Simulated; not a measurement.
**Zn started on a Si site in α-quartz SiO2, 18 atoms, charge 0**

A calculation with the program (PAW, plane waves); the settings stand in the input.

Input:

```yaml
crystal:
  lattice:
    - [9.901639, 0.000000, 0.000000]
    - [-2.475410, 4.287535, 0.000000]
    - [0.000000, 0.000000, 5.442940]
  atoms:
    - { symbol: Si, position: [0.236433, 0.985237, 0.347132] }
    - { symbol: Si, position: [0.739850, 0.001485, 0.337352] }
    - { symbol: Si, position: [0.011266, 0.486109, 0.667724] }
    - { symbol: Si, position: [0.266304, 0.532796, 0.993905] }
    - { symbol: Si, position: [0.764272, 0.534310, 0.996049] }
    - { symbol: Zn, position: [0.497558, 0.474334, 0.675542] }
    - { symbol: O, position: [0.209948, 0.284511, 0.208998] }
    - { symbol: O, position: [0.714211, 0.273553, 0.209113] }
    - { symbol: O, position: [0.362591, 0.142705, 0.539587] }
    - { symbol: O, position: [0.863111, 0.138482, 0.548886] }
    - { symbol: O, position: [0.430749, 0.597377, 0.881615] }
    - { symbol: O, position: [0.915984, 0.579554, 0.881121] }
    - { symbol: O, position: [0.140346, 0.420237, 0.776705] }
    - { symbol: O, position: [0.636578, 0.421825, 0.791270] }
    - { symbol: O, position: [0.069216, 0.740833, 0.450465] }
    - { symbol: O, position: [0.570357, 0.742833, 0.459855] }
    - { symbol: O, position: [0.296496, 0.872379, 0.130122] }
    - { symbol: O, position: [0.790405, 0.847840, 0.131827] }
kpoints:
  mp_grid: { grid: [2, 2, 2], shift: [0.5, 0.5, 0.5] }
hamiltonian:
  xc: pbesol
  dispersion: rvv10
scf:
  occupations: { method: fermi_dirac, width: 0.01 }
  max_iter: 70
output:
  forces: true
  eigenvalues: true
  stress: true
```

Command:

```sh
dft run in.yaml --threads 7 --pin off --max-ram 13300MiB --runs-dir r --events-out ev --progress --plain
```

The output:

```
Error: inconsistent input (hamiltonian.dispersion, hamiltonian.xc): `dispersion: rvv10` has no transferable b for PBE exchange — Sabatini et al. (2013) fitted b=6.3 to rPW86, and the PBE refits of Peng & Perdew (2017) are task-dependent (b=6.6 S22 / b=10.0 layered). Use `xc: {exchange: rpw86, correlation: pbe}` for the original rVV10 or `xc: r2scan` for the r²SCAN+rVV10 pairing
```

The input was rejected before any iteration.
